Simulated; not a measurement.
Space group P-6m2 (No. 187). a = 3.358 Å, b = 3.358 Å, c = 3.407 Å, α = 90.00°, β = 90.00°, γ = 120.00°
```csv
atom,site,symmetry,x,y,z
Hf,1a,-6m2,0.0000,0.0000,0.0000
S,1f,-6m2,0.6667,0.3333,0.5000
```

Equation of state of this HfS structure (not necessarily the ground state), with shape and atoms relaxed at each volume where symmetry leaves them free. It has no gap at any of these volumes. The calculation used an electronic-structure code, DFT PBEsol, scalar-relativistic, plane waves, PAW.

Settings: cutoff 420 eV, Γ-centred mesh 12×12×12 on the computed 2-atom cell, Gaussian smearing of 0.10 eV; no spin polarisation.

| V (Å³/atom) | E − E(largest V) (meV/atom) | P (GPa) |
| --- | --- | --- |
| 15.644 | 6.37 | 11.48 |
| 16.143 | -19.56 | 5.29 |
| 16.642 | -27.61 | -0.01 |
| 17.141 | -20.35 | -4.54 |
| 17.641 | 0.00 | -8.42 |

Problem. Fit a third-order Birch–Murnaghan equation to E(V).

Solution. V0 = 16.64 Å³/atom, B0 = 163 GPa, B0' = 4.2.

Spin-orbit coupling is left out, which matters for the bands of heavy elements.

Time and hardware: 5 of the runs behind this (inputs of 2 atoms) took 31 to 46 s of wall time each (median 33 s), on one thread of Arm Neoverse V1 or Arm Neoverse V2. The hosts were shared, and the program was a development build.
